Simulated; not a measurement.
What moves the field gradients of K2PbS2O8?

Cell of run 1: a Materials Project structure (computed, not necessarily an observed phase), taken as it stands.

Space group R-3m:H (No. 166); a = 5.5934, c = 21.2514 Å, γ = 120.00°.

```
site  Wyckoff  site symmetry       x       y       z
   K       6c             3m  0.0000  0.0000  0.7963
  Pb       3a            -3m  0.0000  0.0000  0.0000
   S       6c             3m  0.0000  0.0000  0.5991
  O6      18h             .m  0.1458  0.2917  0.5749
 O11       6c             3m  0.0000  0.0000  0.3313
```

One atom of each set is listed; the run and its k-mesh use a cell of 13 atoms with edges of 7.79, 7.79, 7.79 Å.

All runs are DFT with the program (plane waves and PAW, scalar-relativistic unless spin–orbit coupling is named, Γ-centred meshes, Fermi–Dirac smearing where given) in this cell.

Run 1: PBE, gradients read without the response of the cores, atoms as given; 420 eV, 5×5×5 k-points, smearing 0.02 eV.
Run 2: r2SCAN, gradients read without the response of the cores, atoms as given; 500 eV, 5×5×5 k-points, smearing 0.02 eV.
Run 3: PBE with spin–orbit coupling, gradients read without the response of the cores, atoms as given; 420 eV, 5×5×5 k-points, smearing 0.02 eV.

```json
{"run": "1", "Pb V_zz (η)": "-13.19 (0.00)", "S V_zz (η)": "-0.80 (0.00)", "O6 V_zz (η)": "13.74 (0.10)", "O11 V_zz (η)": "13.45 (0.00)"}
```

The results of the other runs, out of order. V_zz in 10²¹ V/m²; 4 of the 5 sets of like atoms are followed.

```json
{"result": "A", "Pb V_zz (η)": "-12.24 (0.00)", "S V_zz (η)": "-0.82 (0.00)", "O6 V_zz (η)": "14.29 (0.09)", "O11 V_zz (η)": "13.90 (0.00)"}
{"result": "B", "Pb V_zz (η)": "-14.13 (0.00)", "S V_zz (η)": "-0.83 (0.00)", "O6 V_zz (η)": "13.71 (0.12)", "O11 V_zz (η)": "13.47 (0.00)"}
```

Q: Which result belongs to which run?

A: A is run 2, B is run 3. Taken one at a time, the functional (r2SCAN with its higher cutoff) moves the tensors on these sites by up to 0.95 (largest principal value of the change, on Pb), spin–orbit coupling by 0.94 (Pb).

In run 2 the atoms aren't at the calculated equilibrium (largest force 0.54 eV/Å).

Cost: 3 timed runs behind this (inputs of 13 atoms) took 9 to 97 s of wall time each, on one thread of AMD EPYC 9R14 (Zen 4). Launch command: `dft run input.yaml --threads 1 --pin off --max-ram 3072MiB --backend cpu --events-out ev --progress --plain --runs-dir out`. The hosts were shared with other jobs. The program was a development build.
